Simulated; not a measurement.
# InGaN2: relaxation and set-up runs

The task: find the equilibrium structure of InGaN2, then run the references that a scan would need.

Program: an electronic-structure code. Level of theory: DFT PBEsol, scalar-relativistic, plane waves, PAW. These are calculated values, not measurements.

## Step 1: The structure to begin with

The structure is trigonal, space group P3m1 (No. 156). The conventional cell has a = 3.399 Å, b = 3.399 Å, c = 5.552 Å, α = 90.00°, β = 90.00°, γ = 120.00°. Around In (site symmetry 3m) lie 4 N at 2.13 to 2.20 Å. Around Ga (site symmetry 3m) lie 4 N at 1.94 to 2.05 Å. N (site symmetry 3m) is surrounded by 1 Ga at 1.94 Å and 3 In at 2.13 Å. Around N (site symmetry 3m) lie 3 Ga at 2.05 Å and 1 In at 2.20 Å.

Structure file:

```
CELL_PARAMETERS angstrom
3.39929 0.00000 0.00000
-1.69964 2.94387 0.00000
0.00000 0.00000 5.55161
ATOMIC_POSITIONS crystal
In 0.00000 0.00000 0.99840
Ga 0.66667 0.33333 0.49536
N 0.66667 0.33333 0.14562
N 0.00000 0.00000 0.60222
```

Source of the structure: the Materials Project (structure only).

## Step 2: A first look at the start

The input, input.yaml:

```yaml
crystal:
  lattice:
    - [3.3992882054, 0.0, 0.0]
    - [-1.6996441027, 2.9438699407, 0.0]
    - [0.0, 0.0, 5.551613]
  atoms:
    - { symbol: In, position: [0.0, 0.0, 0.998402] }
    - { symbol: Ga, position: [0.66666667, 0.33333333, 0.495356] }
    - { symbol: "N", position: [0.66666667, 0.33333333, 0.145617] }
    - { symbol: "N", position: [0.0, 0.0, 0.602224] }
basis:
  ecutwfc: 520.0
kpoints:
  mp_grid: { grid: [6, 6, 4] }
hamiltonian:
  xc: pbesol
scf:
  occupations: { method: gaussian, width: 0.1 }
output:
  forces: true
  stress: true
  eigenvalues: true
```

Started as:

```
dft run input.yaml --threads 1 --pin off --max-ram 2048MiB --backend cpu --events-out ev --progress --plain --runs-dir out
```

The program printed, cut to the lines that bear on the results:

```text
Warning: RAYON_NUM_THREADS=1 ignored (pool sized by the plan → 1); use --threads N
[...]
Pseudopotentials: kind: paw
Pseudopotential: In, paw, valence charge 13, recommended cutoff 420 eV (normal), In.paw
Pseudopotential: Ga, paw, valence charge 13, recommended cutoff 420 eV (normal), Ga.paw
Pseudopotential: N, paw, valence charge 5, recommended cutoff 420 eV (normal), N.paw
Functional definition: PBEsol
[...]
Crystal: 4 atoms, lattice volume = 55.555 Å³
Basis set: ecut = 520 eV, 1509 PW (Γ), exchange–correlation on 54×54×90 points (8 copies of the dense FFT grid, shifted against one another)
Bands: 22, of which v1, the nominal top of the filled ones, is band 18 counted from 1 (17 counted from 0)
Symmetry: 6 space group operations
Space group: P3m1 (ITA 156), of the structure as read, at distance tolerance 3.8e-5 Å
k-points: 24 of 144 (time reversal used)
[...]
SCF iter   1: F=—  HF=-10026.423794 eV  |F-HF|=—  |Δ(HF+E_count)|=         —  Δρ=1.35e-2  dr2=1.09e-1  ethr=1.77e-3  ⟨swp⟩=5.3  Hψ=2243  notcnv=0
[...]
SCF iter   8: F=-10026.395269 eV  HF=-10026.395269 eV  |F-HF|=4.52e-9  |Δ(HF+E_count)|=   4.34e-8  Δρ=5.97e-6  dr2=2.03e-8  ethr=2.78e-10  ⟨swp⟩=4.6  Hψ=2117  notcnv=0
[...]
SCF converged after 8 iterations
Free energy (F): -10026.395269 eV
[...]
E sigma→0 (E₀):  -10026.395031 eV
Entropy (-TS):   -0.000476 eV (-0.119 meV/atom)
Fermi energy:    9.197961 eV
[...]
--- Forces (eV/Å), atoms counted from 1 ---
  atom   1  In     0.00000000     0.00000000     0.00372596
  atom   2  Ga    -0.00000000    -0.00000000     0.01505090
  atom   3  N      0.00000000     0.00000000    -0.06517560
  atom   4  N      0.00000000     0.00000000     0.04642348
[...]
--- Stress (GPa, compression-positive) ---
       -5.341237       0.000000      -0.000000
        0.000000      -5.341237       0.000000
       -0.000000       0.000000      -4.995923
  P = ⅓ Tr σ = -5.2261 GPa (-52.261 kbar)
--- Band table (eV; the first three rows and the last of 24) ---
  k-point 0: bands = ["-5.9871", "-5.7283", "-4.5760", "-4.5760", "-4.4895", "-4.4324", "-4.4324", "-4.2129", "-4.2129", "-3.8445", "-3.8445", "-2.5498", "2.6626", "7.9399", "7.9399", "8.7975", "9.0912", "9.0912", "9.2760", "12.1822", "16.3954", "17.9210"]
[...]
```

It took 4.1 s on 1 thread of Arm Neoverse V1, shared host; peak memory 0.32 GiB.

From the probe: pressure -5.2 GPa, largest force 0.07 eV/Å, gap on this mesh 0.18 eV. By this gap the next run takes a mesh of 12×12×6 and a smearing of 0.01 eV.

## Step 3: Relaxing cell and atoms

input.yaml, as its differences from that of step 2:

```diff
@@ -13,3 +13,3 @@
 kpoints:
-  mp_grid: { grid: [6, 6, 4] }
+  mp_grid: { grid: [12, 12, 6] }
 hamiltonian:
@@ -17,3 +17,3 @@
 scf:
-  occupations: { method: gaussian, width: 0.1 }
+  occupations: { method: gaussian, width: 0.01 }
 output:
@@ -22 +22,6 @@
   eigenvalues: true
+relax:
+  adjacent_minimum: "off"
+  f_tol: 0.005
+  max_steps: 80
+  cell: { stress_tol: 0.05 }
```

Started as:

```
dft run input.yaml --threads 1 --pin off --max-ram 2048MiB --backend cpu --events-out ev --progress --plain --runs-dir out
```

The program printed:

```text
Warning: RAYON_NUM_THREADS=1 ignored (pool sized by the plan → 1); use --threads N
Engine: dft, aarch64-unknown-linux-gnu
[... 5 set-up lines as earlier in the session ...]
  exchange = pbesol_x
  correlation = pbesol_c
Crystal: 4 atoms, lattice volume = 55.555 Å³
Basis set: ecut = 520 eV, 1509 PW (Γ), exchange–correlation on 54×54×90 points (8 copies of the dense FFT grid, shifted against one another)
Bands: 22, of which v1, the nominal top of the filled ones, is band 18 counted from 1 (17 counted from 0)
[... 2 set-up lines as earlier in the session ...]
k-points: 100 of 864 (time reversal used)
Non-local potential: In, projectors of the file, l = 0: 2, l = 1: 2, l = 2: 2, l = 3: 2
Non-local potential: Ga, projectors of the file, l = 0: 2, l = 1: 2, l = 2: 3, l = 3: 1
Non-local potential: N, projectors of the file, l = 0: 2, l = 1: 2, l = 2: 1
PAW form: soft (Blöchl's): semilocal exchange-correlation on the pseudo side does not see the compensation charge
PAW frozen core: In, regenerated for the run's functional, and the local potential with it (the file was generated under x = pbe(κ = 0.804, μ = 0.2195149727645171), c = pbe(β = 0.06672455060314922))
PAW frozen core: Ga, regenerated for the run's functional, and the local potential with it (the file was generated under x = pbe(κ = 0.804, μ = 0.2195149727645171), c = pbe(β = 0.06672455060314922))
PAW frozen core: N, regenerated for the run's functional, and the local potential with it (the file was generated under x = pbe(κ = 0.804, μ = 0.2195149727645171), c = pbe(β = 0.06672455060314922))
PAW one-centre angular grid: In, 590 points (default); XC on 64 Gauss nodes
PAW one-centre angular grid: Ga, 590 points (default); XC on 64 Gauss nodes
PAW one-centre angular grid: N, 110 points (default); XC on 64 Gauss nodes
Initial density: superposition of atomic densities (neutral atoms: chi_scale 0, normalization atom), corrected by the library's trained network
Initial wavefunctions: pseudopotential atomic-orbital guess
Functional: x = pbesol(κ = 0.804, μ = 0.12345679012345678), c = pbesol(β = 0.046)
SCF iter   1: F=—  HF=-10026.432206 eV  |F-HF|=—  |Δ(HF+E_count)|=         —  Δρ=1.36e-2  dr2=1.12e-1  ethr=1.77e-3  ⟨swp⟩=5.9  Hψ=9895  notcnv=0
preconditioner: auto → Resta (q_TF=auto, 2.538 Å⁻¹)  ε∞=4.8  [insulator: Δε(μ)=0.082 eV  Ē_g=15.255 eV  σ=0.010 eV  W_gap=1.00  n_scr=22 (ndim 8)  ℏωp=29.9 eV  f_vac=0.013  D(μ)=0.00/eV (n_scr^D=0)  ε∞_Penn≈4.8]
SCF iter   2: F=—  HF=-10026.403316 eV  |F-HF|=—  |Δ(HF+E_count)|=   2.89e-2  Δρ=2.32e-3  dr2=2.12e-3  ethr=3.11e-4  ⟨swp⟩=2.1  Hψ=3796  notcnv=0
SCF iter   3: F=—  HF=-10026.402958 eV  |F-HF|=—  |Δ(HF+E_count)|=   3.58e-4  Δρ=1.08e-3  dr2=5.72e-4  ethr=5.89e-6  ⟨swp⟩=2.1  Hψ=3684  notcnv=0
SCF iter   4: F=—  HF=-10026.402934 eV  |F-HF|=—  |Δ(HF+E_count)|=   2.47e-5  Δρ=4.41e-4  dr2=1.28e-4  ethr=1.59e-6  ⟨swp⟩=2.8  Hψ=4180  notcnv=0
SCF iter   5: F=—  HF=-10026.402926 eV  |F-HF|=—  |Δ(HF+E_count)|=   7.96e-6  Δρ=1.63e-4  dr2=1.56e-5  ethr=3.55e-7  ⟨swp⟩=2.0  Hψ=3788  notcnv=0
SCF iter   6: F=—  HF=-10026.402932 eV  |F-HF|=—  |Δ(HF+E_count)|=   6.79e-6  Δρ=4.76e-5  dr2=1.25e-6  ethr=4.33e-8  ⟨swp⟩=3.0  Hψ=4085  notcnv=0
SCF iter   7: F=-10026.402933 eV  HF=-10026.402933 eV  |F-HF|=5.35e-8  |Δ(HF+E_count)|=   9.74e-7  Δρ=1.02e-5  dr2=6.55e-8  ethr=2.78e-10  ⟨swp⟩=3.4  Hψ=9475  notcnv=0
SCF 1 converged in 7 iterations: F = -10026.402933 eV  dr2 = 6.55e-8
relax step   1: F+E_penalty+E_count = -10026.40293335 eV  Δ(F+E_penalty+E_count) = +0.000e0 eV  max|allowed force component| = 6.564e-2 eV/Å  Δτ_max = 0.0000 Å  P = -5.195 GPa  Ω = 55.555 Å³  (7 SCF iters, dr2 threshold 1.00e-7 eV, accepted)
Crystal: 4 atoms, lattice volume = 53.859 Å³
Basis set: ecut = 520 eV, 1449 PW (Γ), exchange–correlation on 54×54×90 points (8 copies of the dense FFT grid, shifted against one another)
Initial density: handed on by an earlier stage of this run
Initial wavefunctions: those handed on with the density
iter 1 solved again at ethr=4.77e-5 eV; its pass at ethr=3.10e-3 eV (dr2=1.72e-2 eV) is discarded
SCF iter   1: F=—  HF=-10026.439212 eV  |F-HF|=—  |Δ(HF+E_count)|=         —  Δρ=5.17e-3  dr2=1.70e-2  ethr=4.77e-5  ⟨swp⟩=1.6  Hψ=12652  notcnv=0
preconditioner: auto → Resta (q_TF=auto, 2.551 Å⁻¹)  ε∞=4.8  [insulator: Δε(μ)=0.355 eV  Ē_g=15.473 eV  σ=0.010 eV  W_gap=1.00  n_scr=22 (ndim 8)  ℏωp=30.4 eV  f_vac=0.005  D(μ)=0.00/eV (n_scr^D=0)  ε∞_Penn≈4.8]
SCF iter   2: F=—  HF=-10026.435453 eV  |F-HF|=—  |Δ(HF+E_count)|=   3.76e-3  Δρ=1.95e-3  dr2=2.92e-3  ethr=4.73e-5  ⟨swp⟩=2.0  Hψ=2974  notcnv=0
SCF iter   3: F=—  HF=-10026.434824 eV  |F-HF|=—  |Δ(HF+E_count)|=   6.29e-4  Δρ=4.60e-4  dr2=1.05e-4  ethr=8.11e-6  ⟨swp⟩=2.0  Hψ=3190  notcnv=0
SCF iter   4: F=—  HF=-10026.434850 eV  |F-HF|=—  |Δ(HF+E_count)|=   2.66e-5  Δρ=2.48e-4  dr2=2.29e-5  ethr=2.93e-7  ⟨swp⟩=2.0  Hψ=3652  notcnv=0
SCF iter   5: F=—  HF=-10026.434830 eV  |F-HF|=—  |Δ(HF+E_count)|=   2.01e-5  Δρ=6.14e-5  dr2=2.00e-6  ethr=6.37e-8  ⟨swp⟩=2.0  Hψ=3967  notcnv=0
SCF iter   6: F=-10026.434831 eV  HF=-10026.434831 eV  |F-HF|=3.78e-8  |Δ(HF+E_count)|=   1.17e-6  Δρ=1.27e-5  dr2=1.20e-7  ethr=1.11e-9  ⟨swp⟩=6.1  Hψ=10185  notcnv=0
SCF 2 converged in 6 iterations: F = -10026.434831 eV  dr2 = 1.20e-7
relax step   2: F+E_penalty+E_count = -10026.43483137 eV  Δ(F+E_penalty+E_count) = -3.190e-2 eV  max|allowed force component| = 1.371e-1 eV/Å  Δτ_max = 0.0086 Å  P = -0.767 GPa  Ω = 53.859 Å³  energy of the carried Pulay correction = +9.951e-5 eV  (6 SCF iters, dr2 threshold 4.00e-7 eV, accepted)
Crystal: 4 atoms, lattice volume = 53.554 Å³
iter 1 solved again at ethr=1.33e-6 eV; its pass at ethr=3.10e-3 eV (dr2=4.78e-4 eV) is discarded
SCF iter   1: F=—  HF=-10026.436781 eV  |F-HF|=—  |Δ(HF+E_count)|=         —  Δρ=9.50e-4  dr2=5.16e-4  ethr=1.33e-6  ⟨swp⟩=2.0  Hψ=12764  notcnv=0
preconditioner: auto → Resta (q_TF=auto, 2.554 Å⁻¹)  ε∞=4.9  [insulator: Δε(μ)=0.320 eV  Ē_g=15.500 eV  σ=0.010 eV  W_gap=1.00  n_scr=22 (ndim 8)  ℏωp=30.4 eV  f_vac=0.006  D(μ)=0.00/eV (n_scr^D=0)  ε∞_Penn≈4.9]
SCF iter   2: F=—  HF=-10026.436679 eV  |F-HF|=—  |Δ(HF+E_count)|=   1.02e-4  Δρ=4.12e-4  dr2=9.95e-5  ethr=1.33e-6  ⟨swp⟩=2.1  Hψ=2572  notcnv=0
SCF iter   3: F=—  HF=-10026.436663 eV  |F-HF|=—  |Δ(HF+E_count)|=   1.63e-5  Δρ=1.01e-4  dr2=4.91e-6  ethr=2.76e-7  ⟨swp⟩=2.5  Hψ=3392  notcnv=0
SCF iter   4: F=—  HF=-10026.436662 eV  |F-HF|=—  |Δ(HF+E_count)|=   1.00e-6  Δρ=4.88e-5  dr2=1.26e-6  ethr=1.36e-8  ⟨swp⟩=2.0  Hψ=3584  notcnv=0
iter 5 did not close the SCF: its close was put off for the readings that it lacked (scf_convergence_deferred on its scf_iter line)
SCF iter   5: F=-10026.436661 eV  HF=-10026.436661 eV  |F-HF|=2.09e-9  |Δ(HF+E_count)|=   1.04e-7  Δρ=1.44e-5  dr2=1.60e-7  ethr=3.51e-9  ⟨swp⟩=2.1  Hψ=3658  notcnv=0
SCF iter   6: F=-10026.436662 eV  HF=-10026.436662 eV  |F-HF|=4.83e-9  |Δ(HF+E_count)|=   4.72e-8  Δρ=3.06e-6  dr2=4.57e-9  ethr=4.45e-10  ⟨swp⟩=2.5  Hψ=8279  notcnv=0
SCF 3 converged in 6 iterations: F = -10026.436662 eV  dr2 = 4.57e-9
relax step   3: F+E_penalty+E_count = -10026.43666151 eV  Δ(F+E_penalty+E_count) = -1.830e-3 eV  max|allowed force component| = 1.420e-2 eV/Å  Δτ_max = 0.0075 Å  P = +0.020 GPa  Ω = 53.554 Å³  energy of the carried Pulay correction = +1.177e-4 eV  (6 SCF iters, dr2 threshold 4.00e-7 eV, accepted)
Crystal: 4 atoms, lattice volume = 53.562 Å³
iter 1 solved again at ethr=5.28e-9 eV; its pass at ethr=3.10e-3 eV (dr2=1.90e-6 eV) is discarded
SCF iter   1: F=—  HF=-10026.436669 eV  |F-HF|=—  |Δ(HF+E_count)|=         —  Δρ=6.54e-5  dr2=2.06e-6  ethr=5.28e-9  ⟨swp⟩=2.1  Hψ=12108  notcnv=0
preconditioner: auto → Resta (q_TF=auto, 2.553 Å⁻¹)  ε∞=4.9  [insulator: Δε(μ)=0.310 eV  Ē_g=15.498 eV  σ=0.010 eV  W_gap=1.00  n_scr=22 (ndim 8)  ℏωp=30.4 eV  f_vac=0.007  D(μ)=0.00/eV (n_scr^D=0)  ε∞_Penn≈4.9]
SCF iter   2: F=—  HF=-10026.436670 eV  |F-HF|=—  |Δ(HF+E_count)|=   5.56e-7  Δρ=3.15e-5  dr2=4.69e-7  ethr=5.28e-9  ⟨swp⟩=2.5  Hψ=3277  notcnv=0
SCF iter   3: F=—  HF=-10026.436670 eV  |F-HF|=—  |Δ(HF+E_count)|=   9.47e-8  Δρ=6.46e-6  dr2=3.13e-8  ethr=1.30e-9  ⟨swp⟩=2.0  Hψ=3809  notcnv=0
iter 4 did not close the SCF: its close was put off for the readings that it lacked (scf_convergence_deferred on its scf_iter line)
SCF iter   4: F=-10026.436670 eV  HF=-10026.436670 eV  |F-HF|=6.97e-9  |Δ(HF+E_count)|=   1.09e-8  Δρ=3.11e-6  dr2=9.89e-9  ethr=8.70e-11  ⟨swp⟩=2.0  Hψ=3810  notcnv=0
iter 5 did not close the SCF: its close was put off for the readings that it lacked (scf_convergence_deferred on its scf_iter line)
SCF iter   5: F=-10026.436670 eV  HF=-10026.436670 eV  |F-HF|=8.08e-10  |Δ(HF+E_count)|=   2.32e-9  Δρ=9.72e-7  dr2=1.43e-9  ethr=2.75e-11  ⟨swp⟩=2.3  Hψ=3924  notcnv=0
SCF iter   6: F=-10026.436670 eV  HF=-10026.436670 eV  |F-HF|=2.91e-11  |Δ(HF+E_count)|=  2.69e-10  Δρ=2.88e-7  dr2=8.68e-11  ethr=3.97e-12  ⟨swp⟩=1.9  Hψ=6916  notcnv=0
SCF 4 converged in 6 iterations: F = -10026.436670 eV  dr2 = 8.68e-11
relax step   4: F+E_penalty+E_count = -10026.43666951 eV  Δ(F+E_penalty+E_count) = -7.997e-6 eV  max|allowed force component| = 2.313e-3 eV/Å  Δτ_max = 0.0006 Å  P = -0.001 GPa  Ω = 53.562 Å³  energy of the carried Pulay correction = +1.173e-4 eV  (6 SCF iters, dr2 threshold 1.26e-8 eV, accepted)
Basis set: ecut = 520 eV, 1449 PW (Γ), exchange–correlation on 50×50×90 points (8 copies of the dense FFT grid, shifted against one another)
Initial wavefunctions: pseudopotential atomic-orbital guess (no wavefunctions were taken with the density)
iter 1 solved again at ethr=2.73e-8 eV; its pass at ethr=3.10e-3 eV (dr2=9.83e-6 eV) is discarded
SCF iter   1: F=—  HF=-10026.436568 eV  |F-HF|=—  |Δ(HF+E_count)|=         —  Δρ=1.86e-5  dr2=3.57e-8  ethr=2.73e-8  ⟨swp⟩=3.9  Hψ=16882  notcnv=0
SCF iter   2: F=—  HF=-10026.436568 eV  |F-HF|=—  |Δ(HF+E_count)|=   4.94e-7  Δρ=1.21e-5  dr2=2.22e-8  ethr=9.92e-11  ⟨swp⟩=2.0  Hψ=3913  notcnv=0
SCF iter   3: F=—  HF=-10026.436568 eV  |F-HF|=—  |Δ(HF+E_count)|=   1.09e-8  Δρ=1.61e-6  dr2=2.75e-10  ethr=6.18e-11  ⟨swp⟩=2.0  Hψ=3476  notcnv=0
SCF iter   4: F=—  HF=-10026.436568 eV  |F-HF|=—  |Δ(HF+E_count)|=   2.03e-9  Δρ=4.32e-7  dr2=6.05e-11  ethr=1.00e-12  ⟨swp⟩=2.0  Hψ=4000  notcnv=0
iter 5 did not close the SCF: its close was put off for the readings that it lacked (scf_convergence_deferred on its scf_iter line)
SCF iter   5: F=-10026.436568 eV  HF=-10026.436568 eV  |F-HF|=0.00e0  |Δ(HF+E_count)|=  1.11e-10  Δρ=1.59e-7  dr2=7.67e-12  ethr=1.00e-12  ⟨swp⟩=2.5  Hψ=3814  notcnv=0
SCF iter   6: F=-10026.436568 eV  HF=-10026.436568 eV  |F-HF|=3.64e-12  |Δ(HF+E_count)|=  3.64e-12  Δρ=5.81e-8  dr2=8.42e-13  ethr=1.00e-12  ⟨swp⟩=3.0  Hψ=7013  notcnv=0
SCF 5 converged in 6 iterations: F = -10026.436568 eV  dr2 = 8.42e-13
relax step   5: F+E_penalty+E_count = -10026.43656778 eV  Δ(F+E_penalty+E_count) = +1.017e-4 eV  max|allowed force component| = 2.313e-3 eV/Å  Δτ_max = 0.0000 Å  P = -0.002 GPa  Ω = 53.562 Å³  stress off target by 1.44e-2 GPa  SCF on the basis re-selected at this cell (its energy is not comparable with the rows above)  (6 SCF iters)
basis re-selected at this cell: Δ(F+E_penalty+E_count) = +1.017e-4 eV, ΔP = -0.001 GPa vs the last step (what re-selecting the basis moved, of the pressure what is left beyond the Pulay correction that the steps carried, after the strain that the cell walked since its last selection, with what the two solves' SCF thresholds leave and, on support functions, any second-order correction that the steps lacked; it is no measure of the basis error at this ecutwfc). The dense FFT grid was sized anew with the basis: this SCF ran on 25×25×45 points, the steps before it on 27×27×45, so part of this shift can come from that change (see relax.cell in the input reference). This SCF's stress stands 1.44e-2 GPa from its target on what of the cell is left free (relax.cell.stress_tol is 5.00e-2 GPa) and its largest allowed force component is 2.31e-3 eV/Å (relax.f_tol is 5.00e-3 eV/Å): within both
SCF converged after 6 iterations
Free energy (F): -10026.436568 eV
Harris-Foulkes:  -10026.436568 eV  (|F-HF|=3.64e-12)
Internal energy: -10026.436568 eV  (E = F + TS)
E sigma→0 (E₀):  -10026.436568 eV
Fermi energy:    9.816227 eV
--- Per-component energies (eV) ---
  E_band       = -10.561336
  E_kinetic    = 619.519174
  E_local      = -3248.748287  (includes V_loc(G=0)·N_el)
  E_nonlocal   = 892.404987
  E_hartree    = 1399.624289
  E_xc         = -399.224459
  E_vxc        = -308.047980  (∫ρ·V_xc dr)
  E_paw        = -6286.103716  (= ΣΔE_a)
  E_vpaw       = -764.937816  (= ΣTr[D̂ρ^β])
  E_aug_tail   = 0.000013  (compensation charges beyond the density's cutoff)
  E_ewald      = -3005.063647
  E_core_change = 1.155078  (= ΣΔE_core)
  E_smearing   = -0.000000  (= −TS)
  E_closure    = -0.000000  (closes the sum)
  Σ components = -10026.436568   (vs F -10026.436568, Δ=0.00e0)
--- Forces (eV/Å), atoms counted from 1 ---
  atom   1  In    -0.00000000    -0.00000000    -0.00231271
  atom   2  Ga     0.00000000     0.00000000    -0.00017136
  atom   3  N      0.00000000    -0.00000000     0.00139212
  atom   4  N     -0.00000000    -0.00000000     0.00109195
  max |Σ_I F_I| component: 1.32e-9 eV/Å
--- Stress (GPa, compression-positive) ---
        0.003540       0.000000       0.000000
        0.000000       0.003540      -0.000000
        0.000000      -0.000000      -0.014382
  P = ⅓ Tr σ = -0.0024 GPa (-0.024 kbar)
--- Band table (eV; the first three rows and the last of 100) ---
  k-point 0: bands = ["-5.7156", "-5.3665", "-4.0542", "-4.0542", "-3.9896", "-3.8916", "-3.8916", "-3.7065", "-3.7065", "-3.3004", "-3.3004", "-2.0229", "2.9738", "8.4296", "8.4296", "9.3301", "9.6613", "9.6613", "9.9710", "12.9389", "17.0858", "18.6725"]
  k-point 1: bands = ["-5.6754", "-5.3558", "-4.0545", "-4.0545", "-3.9470", "-3.8952", "-3.8952", "-3.7021", "-3.7021", "-3.3014", "-3.3014", "-2.2894", "3.4054", "8.3972", "8.4791", "8.4791", "9.6061", "9.6061", "10.8162", "12.9416", "16.8881", "18.6778"]
  k-point 2: bands = ["-5.5941", "-5.3305", "-4.0548", "-4.0548", "-3.9023", "-3.9023", "-3.7909", "-3.6933", "-3.6933", "-3.3035", "-3.3035", "-2.8462", "4.4457", "7.1358", "8.5962", "8.5962", "9.4774", "9.4774", "11.7489", "12.9161", "16.4272", "18.4757"]
  k-point 99: bands = ["-5.5190", "-5.1201", "-3.9709", "-3.9397", "-3.9379", "-3.8818", "-3.5869", "-3.4989", "-3.4100", "-3.3666", "-1.9837", "-1.1358", "3.5366", "4.2508", "5.5362", "6.0941", "7.8326", "8.3705", "14.9786", "15.0122", "15.4446", "16.6792"]
--- Relaxed structure (4 steps of the walk, 4 accepted, 1 SCFs on fresh bases) ---
  F+E_penalty+E_count = -10026.43656778 eV   max|allowed force component| = 2.313e-3 eV/Å   (the final SCF, on the basis selected at the relaxed cell)
  cell:  # Å, volume = 53.5616 Å³
    - [3.3534119796162303, 7.320519881259895e-33, -1.2817755228010826e-17]
    - [-1.6767059898081151, 2.9041399637027197, 6.4088776140054154e-18]
    - [-2.093356380936835e-17, 1.4944560038603333e-33, 5.499823947916333]
  atoms:
    - { symbol: In, position: [1.8154842319570883e-17, -1.8503717008154228e-17, 0.9971089502986917] }
    - { symbol: Ga, position: [0.6666666666666666, 0.3333333333333333, 0.495917019011159] }
    - { symbol: N, position: [0.6666666666666666, 0.3333333333333333, 0.14601349523460314] }
    - { symbol: N, position: [1.859424703762165e-17, -1.8503717008154225e-17, 0.6025595354555461] }
```

Wall time 93 s (1 thread of Arm Neoverse V1, shared host); peak memory 0.49 GiB.

Step by step:

| step | E - E(step 1) (eV/cell) | largest force component (eV/Å) | pressure (GPa) | volume (Å³) |
| --- | --- | --- | --- | --- |
| 1 | 0.0000 | 0.0656 | -5.20 | 55.56 |
| 2 | -0.0319 | 0.1371 | -0.77 | 53.86 |
| 3 | -0.0337 | 0.0142 | 0.02 | 53.55 |
| 4 | -0.0337 | 0.0023 | 0.00 | 53.56 |
| 5 | -0.0336 | 0.0023 | 0.00 | 53.56 |

Step 1 is the start. Step 5 repeats the geometry before it on a plane-wave basis chosen anew for that cell, so its energy need not be comparable with the rows above.

|  | before | after | change |
| --- | --- | --- | --- |
| a (Å) | 3.399 | 3.353 | -1.3 % |
| b (Å) | 3.399 | 3.353 | -1.3 % |
| c (Å) | 5.552 | 5.500 | -0.9 % |
| volume (Å³/atom) | 13.89 | 13.39 | -3.6 % |
| shortest distance (Å) | 1.942 | 1.924 | -0.9 % |
| space group (0.01 Å) | P3m1 | P3m1 | same |

Forces and stress were held to the start's 6 operations: a distortion of lower symmetry was not tested.

[end of part 1 of 2]
